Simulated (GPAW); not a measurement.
# ScRu3C (Pm-3m) in GPAW: reference runs

Reference runs on ScRu3C: the cell as given.

Program: GPAW 26.7.0. These are calculated values, not measurements. Logs are shortened: lines on timing, memory, paths and dates and some standing lists are left out, and cuts for length are marked. The log counts tension as positive stress, the text compression.

## 1. The crystal as given

The structure is cubic, space group Pm-3m (No. 221). Conventional cell: a = 4.061 Å, b = 4.061 Å, c = 4.061 Å, α = 90.00°, β = 90.00°, γ = 90.00°. Ru (site symmetry 4/mmm) has 2 C at 2.03 Å as nearest neighbours. Around Sc (site symmetry m-3m) lie 12 Ru at 2.87 Å. C (site symmetry m-3m) is surrounded by 6 Ru at 2.03 Å.

The cell comes from a database or a generator and needn't be the stable form of this composition.

## 2. Single point, PBE

run.py

```python
from ase import Atoms
from ase.dft.bandgap import bandgap
from ase.io import write
from ase.units import GPa
from gpaw import GPAW, PW

atoms = Atoms(['Ru', 'Ru', 'Ru', 'Sc', 'C'],
              cell=[[4.06130662, 0.0, 0.0],
                    [0.0, 4.06130662, 0.0],
                    [0.0, 0.0, 4.06130662]],
              scaled_positions=[[0.5, 0.5, 0.0],
                                [0.5, 0.0, 0.5],
                                [0.0, 0.5, 0.5],
                                [0.0, 0.0, 0.0],
                                [0.5, 0.5, 0.5]],
              pbc=True)

calc = GPAW(mode=PW(800),
            xc='PBE',
            kpts={'size': (7, 7, 7), 'gamma': True},
            occupations={'name': 'fermi-dirac', 'width': 0.05},
            nbands=55,
            convergence={'density': 1e-05, 'energy': 1e-05},
            maxiter=150,
            txt='gpaw.txt')
atoms.calc = calc
energy = atoms.get_potential_energy()
forces = atoms.get_forces()
stress = atoms.get_stress()
calc.write('gs.gpw')
write('result.traj', atoms)
print(f'Energy: {energy:.6f} eV')
print('Forces (eV/A):')
print(forces.round(4))
print('Stress (GPa):', (stress / GPa).round(3))
print('Fermi level:', round(calc.get_fermi_level(), 4), 'eV')
print(f'Gap: {bandgap(calc)[0]:.4f} eV, direct: {bandgap(calc, direct=True)[0]:.4f} eV')
```

Potentials or basis: GPAW PAW data sets (gpaw-data 1.2.1), pw.

Started as:

```
$ OMP_NUM_THREADS=1 python run.py
```

gpaw.txt:

```text
__  _  _
 | _ |_)|_||  |
 |__||  | ||/\| - 26.7.0

Input parameters:
  mode=PW(ecut=800.0),
  convergence={'density': 1e-05, 'energy': 1e-05},
  kpts=MonkhorstPack(size=(7, 7, 7), gamma=True),
  maxiter=150,
  nbands=55,
  occupations=Occupations(name='fermi-dirac', width=0.05),
  xc=XC(name='PBE')

Diagonalizing LCAO Hamiltonian
Converting LCAO to pw mode
   .---------.
  /|         |
 * |         |
 |Ru   C     |
 | |         |
 | .--Ru-----.
 |/    Ru   /
 Sc--------*

Atoms  # Å, Bohr magnetons
|   | symbol |        x |        y |        z |    initial magnetic moments |
|---|--------|----------|----------|----------|-----------------------------|
| 0 |     Ru | 2.030653 | 2.030653 | 0.000000 | ( 0.0000,  0.0000,  0.0000) |
| 1 |     Ru | 2.030653 | 0.000000 | 2.030653 | ( 0.0000,  0.0000,  0.0000) |
| 2 |     Ru | 0.000000 | 2.030653 | 2.030653 | ( 0.0000,  0.0000,  0.0000) |
| 3 |     Sc | 0.000000 | 0.000000 | 0.000000 | ( 0.0000,  0.0000,  0.0000) |
| 4 |      C | 2.030653 | 2.030653 | 2.030653 | ( 0.0000,  0.0000,  0.0000) |

Unit cell  # Å
| periodic |        x |        y |        z |  lengths |    angles |
|----------|----------|----------|----------|----------|-----------|
|      yes | 4.061307 | 0.000000 | 0.000000 | 4.061307 | 90.000000 |
|      yes | 0.000000 | 4.061307 | 0.000000 | 4.061307 | 90.000000 |
|      yes | 0.000000 | 0.000000 | 4.061307 | 4.061307 | 90.000000 |

Number of symmetries: 48
Symmetry operations  # r_c * U_cc + t_c -> r_c
|    | kind |            matrix            |
|----|------|------------------------------|
|  0 |  E   |  1, 0, 0,  0, 1, 0,  0, 0, 1 |
|  1 |  σ   |  1, 0, 0,  0, 1, 0,  0, 0,-1 |
|  2 |  σ   |  1, 0, 0,  0, 0, 1,  0, 1, 0 |
|  3 |  C4  |  1, 0, 0,  0, 0, 1,  0,-1, 0 |
|  4 |  C4  |  1, 0, 0,  0, 0,-1,  0, 1, 0 |
|  5 |  σ   |  1, 0, 0,  0, 0,-1,  0,-1, 0 |
|  6 |  σ   |  1, 0, 0,  0,-1, 0,  0, 0, 1 |
|  7 |  C2  |  1, 0, 0,  0,-1, 0,  0, 0,-1 |
|  8 |  σ   |  0, 1, 0,  1, 0, 0,  0, 0, 1 |
|  9 |  C2  |  0, 1, 0,  1, 0, 0,  0, 0,-1 |
| 10 |  C3  |  0, 1, 0,  0, 0, 1,  1, 0, 0 |
| 11 |  S6  |  0, 1, 0,  0, 0, 1, -1, 0, 0 |
| 12 |  S6  |  0, 1, 0,  0, 0,-1,  1, 0, 0 |
| 13 |  C3  |  0, 1, 0,  0, 0,-1, -1, 0, 0 |
| 14 |  C4  |  0, 1, 0, -1, 0, 0,  0, 0, 1 |
| 15 |  S4  |  0, 1, 0, -1, 0, 0,  0, 0,-1 |
| 16 |  C3  |  0, 0, 1,  1, 0, 0,  0, 1, 0 |
| 17 |  S6  |  0, 0, 1,  1, 0, 0,  0,-1, 0 |
| 18 |  σ   |  0, 0, 1,  0, 1, 0,  1, 0, 0 |
| 19 |  C4  |  0, 0, 1,  0, 1, 0, -1, 0, 0 |
| 20 |  C2  |  0, 0, 1,  0,-1, 0,  1, 0, 0 |
| 21 |  S4  |  0, 0, 1,  0,-1, 0, -1, 0, 0 |
| 22 |  S6  |  0, 0, 1, -1, 0, 0,  0, 1, 0 |
| 23 |  C3  |  0, 0, 1, -1, 0, 0,  0,-1, 0 |
| 24 |  S6  |  0, 0,-1,  1, 0, 0,  0, 1, 0 |
| 25 |  C3  |  0, 0,-1,  1, 0, 0,  0,-1, 0 |
| 26 |  C4  |  0, 0,-1,  0, 1, 0,  1, 0, 0 |
| 27 |  σ   |  0, 0,-1,  0, 1, 0, -1, 0, 0 |
| 28 |  S4  |  0, 0,-1,  0,-1, 0,  1, 0, 0 |
| 29 |  C2  |  0, 0,-1,  0,-1, 0, -1, 0, 0 |
| 30 |  C3  |  0, 0,-1, -1, 0, 0,  0, 1, 0 |
| 31 |  S6  |  0, 0,-1, -1, 0, 0,  0,-1, 0 |
| 32 |  C4  |  0,-1, 0,  1, 0, 0,  0, 0, 1 |
| 33 |  S4  |  0,-1, 0,  1, 0, 0,  0, 0,-1 |
| 34 |  S6  |  0,-1, 0,  0, 0, 1,  1, 0, 0 |
| 35 |  C3  |  0,-1, 0,  0, 0, 1, -1, 0, 0 |
| 36 |  C3  |  0,-1, 0,  0, 0,-1,  1, 0, 0 |
| 37 |  S6  |  0,-1, 0,  0, 0,-1, -1, 0, 0 |
| 38 |  σ   |  0,-1, 0, -1, 0, 0,  0, 0, 1 |
| 39 |  C2  |  0,-1, 0, -1, 0, 0,  0, 0,-1 |
| 40 |  σ   | -1, 0, 0,  0, 1, 0,  0, 0, 1 |
| 41 |  C2  | -1, 0, 0,  0, 1, 0,  0, 0,-1 |
| 42 |  C2  | -1, 0, 0,  0, 0, 1,  0, 1, 0 |
| 43 |  S4  | -1, 0, 0,  0, 0, 1,  0,-1, 0 |
| 44 |  S4  | -1, 0, 0,  0, 0,-1,  0, 1, 0 |
| 45 |  C2  | -1, 0, 0,  0, 0,-1,  0,-1, 0 |
| 46 |  C2  | -1, 0, 0,  0,-1, 0,  0, 0, 1 |
| 47 |  i   | -1, 0, 0,  0,-1, 0,  0, 0,-1 |

BZ-sampling:
  Number of BZ points: 343
  Number of IBZ points: 20

  Monkhorst-Pack size: [7, 7, 7]
  Monkhorst-Pack shift: [0, 0, 0]

K-points  # in reciprocal-cell coordinates
|     |                                coordinates |     weight |
|-----|--------------------------------------------|------------|
|   0 | (  0.00000000,   0.00000000,   0.00000000) | 0.00291545 |
|   1 | (  0.14285714,   0.00000000,   0.00000000) | 0.01749271 |
|   2 | (  0.14285714,   0.14285714,   0.00000000) | 0.03498542 |
|   3 | (  0.14285714,   0.14285714,   0.14285714) | 0.02332362 |
|   4 | (  0.28571429,   0.00000000,   0.00000000) | 0.01749271 |
|   5 | (  0.28571429,   0.14285714,   0.00000000) | 0.06997085 |
|   6 | (  0.28571429,   0.14285714,   0.14285714) | 0.06997085 |
|   7 | (  0.28571429,   0.28571429,   0.00000000) | 0.03498542 |
|   8 | (  0.28571429,   0.28571429,   0.14285714) | 0.06997085 |
|   9 | (  0.28571429,   0.28571429,   0.28571429) | 0.02332362 |
| ... |                                            |            |
|  19 | (  0.42857143,   0.42857143,   0.42857143) | 0.02332362 |

Plane wave coefficients: 3466
Cutoff: 800.0 eV

Spin-components: 1 (collinear spins)
Bands:           55
Projectors:      29
Spin-degeneracy: 2
Datatype:        complex128

Density:
  Valence electrons: 63.0
  Components: 1
  Grid points: [27 27 27]
  Charge: 0.0  # |e|

Potential:
  Grid points: [27 27 27]

species:
  Ru:
    name:    Ruthenium
    Z:       44.0
    valence: 16
    core:    28
    charge:  0.0  # [|e|]
    compensation charges:
      type: gauss
      rc: 0.39  # [Å]
      lmax: 2
    cutoffs:
      filter: 2.16  # [Å]
      core: 1.30  # [Å]
    projectors
    | kind |    occ | energy [eV] | rcut [Å] |
    |------|--------|-------------|----------|
    |   4s |  2.000 |     -76.316 |    1.281 |
    |   5s |  1.000 |      -4.236 |    1.281 |
    |   4p |  6.000 |     -46.423 |    1.286 |
    |   5p |  0.000 |      -0.913 |    1.286 |
    |   4d |  7.000 |      -5.203 |    1.254 |
    |    d |        |      22.008 |    1.254 |

    Using partial waves for Ru as LCAO basis

  Sc:
    name:    Scandium
    Z:       21.0
    valence: 11
    core:    10
    charge:  0.0  # [|e|]
    compensation charges:
      type: gauss
      rc: 0.39  # [Å]
      lmax: 2
    cutoffs:
      filter: 2.14  # [Å]
      core: 1.08  # [Å]
    projectors
    | kind |    occ | energy [eV] | rcut [Å] |
    |------|--------|-------------|----------|
    |   3s |  2.000 |     -55.031 |    1.228 |
    |   4s |  2.000 |      -4.183 |    1.228 |
    |   3p |  6.000 |     -33.625 |    1.281 |
    |   4p |  0.000 |      -1.467 |    1.281 |
    |   3d |  1.000 |      -3.233 |    1.196 |
    |    d |        |      23.979 |    1.196 |

    Using partial waves for Sc as LCAO basis

  C:
    name:    Carbon
    Z:       6.0
    valence: 4
    core:    2
    charge:  0.0  # [|e|]
    compensation charges:
      type: gauss
      rc: 0.20  # [Å]
      lmax: 2
    cutoffs:
      filter: 1.14  # [Å]
      core: 1.14  # [Å]
    projectors
    | kind |    occ | energy [eV] | rcut [Å] |
    |------|--------|-------------|----------|
    |   2s |  2.000 |     -13.751 |    0.635 |
    |   2p |  2.000 |      -5.284 |    0.635 |
    |    s |        |      13.461 |    0.635 |
    |    p |        |      21.927 |    0.635 |
    |    d |        |       0.000 |    0.635 |

    Using partial waves for C as LCAO basis

Reference energy: -391551.886185  # eV

eigensolver:
  PPCG
  Converge bands: occupied
  niter=2

density mixing:
  MSR1-Mixer
  Pratt-step length: 0.05
  Maximum mixing coefficient: 0.75
  Old densities: 10
  SVD Regularization: 0.005
  Good broyden scale: 1.0
  Trust region scale: 1.0
  Backstep threshold: 4.0
  History deletion threshold: 6.0
  Fourier metric: weight=20.0, sigma=0.015

occupation numbers:
  Fermi-Dirac:
    width: 0.0500  # eV

poisson solver:
  ecut: 6400.0  # eV

xc functional:
  name: PBE with 2 nearest neighbor stencil

convergence criteria:
- Maximum integral of absolute [dens]ity change: 1e-05 electrons / valence electron
- Maximum [total energy] change in last 3 cyles: 1e-05 eV / valence electron
- Maximum integral of absolute [eigenst]ate change: 4e-08 eV^2 / valence electron
maximum number of iterations: 150

SCF iterations
|iter     | |      energy | eigst |  dens |
|---------|-|-------------|-------|-------|
|iter:   1| |  -48.433247 | +0.55 |       |
|iter:   2| |  -46.825385 | -1.16 | -0.98 |
|iter:   3| |  -43.804840 | -0.77 | -1.07 |
|iter:   4| |  -43.625055 | -1.93 | -1.60 |
|iter:   5| |  -43.619341 | -2.94 | -1.94 |
|iter:   6| |  -43.620699 | -3.19 | -2.16 |
|iter:   7| |  -43.620666 | -4.24 | -2.89 |
|iter:   8| |  -43.620700c| -5.60 | -3.64 |
|iter:   9| |  -43.620702c| -6.75 | -4.21 |
|iter:  10| |  -43.620703c| -7.56c| -4.58 |
|iter:  11| |  -43.620703c| -8.74c| -5.63c|

Converged in 11 steps
Energy contributions relative to reference atoms: (reference = -391551.886185)

Energy contributions:
  Kinetic:           5.897348
  Coulomb:         -15.585480
  Zero:             -0.538794
  External:          0.000000
  Xc:              -33.383501
  Entropy:          -0.020552
  Spinorbit:         0.000000
  ----------------------------
  Free energy:     -43.630979
  Extrapolated:    -43.620703

dipole moment: (-25.040367, -25.040367, -25.040367)  # |e|*Ang

Fermi level: 10.870
Eigenvalues  # (at kpt = [0.000, 0.000, 0.000])
| band index |      eig [eV] | occ [0-2] |
|------------|---------------|-----------|
|          0 |       -61.527 |     2.000 |
|        ... |               |           |
|         23 |         8.558 |     2.000 |
|         24 |         8.558 |     2.000 |
|         25 |         8.558 |     2.000 |
|         26 |         9.691 |     2.000 |
|         27 |         9.691 |     2.000 |
|         28 |         9.691 |     2.000 |
[... 8 lines left out ...]
|         37 |        15.581 |     0.000 |
|         38 |        15.581 |     0.000 |
|        ... |               |           |
|         54 |        30.300 |     0.000 |

No gap
No difference between direct/indirect transitions

Forces  # eV/Ang
|        x |        y |       z |
|----------|----------|---------|
|  0.00000 |  0.00000 | 0.00000 |  # Ru   0
|  0.00000 |  0.00000 | 0.00000 |  # Ru   1
|  0.00000 |  0.00000 | 0.00000 |  # Ru   2
|  0.00000 |  0.00000 | 0.00000 |  # Sc   3
| -0.00000 | -0.00000 | 0.00000 |  # C    4

Stress tensor  # eV/Ang^3
|         x |         y |         z |
|-----------|-----------|-----------|
| -0.015116 |  0.000000 |  0.000000 |
|  0.000000 | -0.015116 |  0.000000 |
|  0.000000 |  0.000000 | -0.015116 |

# Writing to gs.gpw (mode='')
```

Wall time 71 s (1 thread of Arm Neoverse V2, shared host); peak memory 0.26 GiB.

Results:

```
Free energy            : -43.6310 eV
Pressure               : 2.4 GPa
Band gap on the k mesh : none (metal or under the smearing width)
```
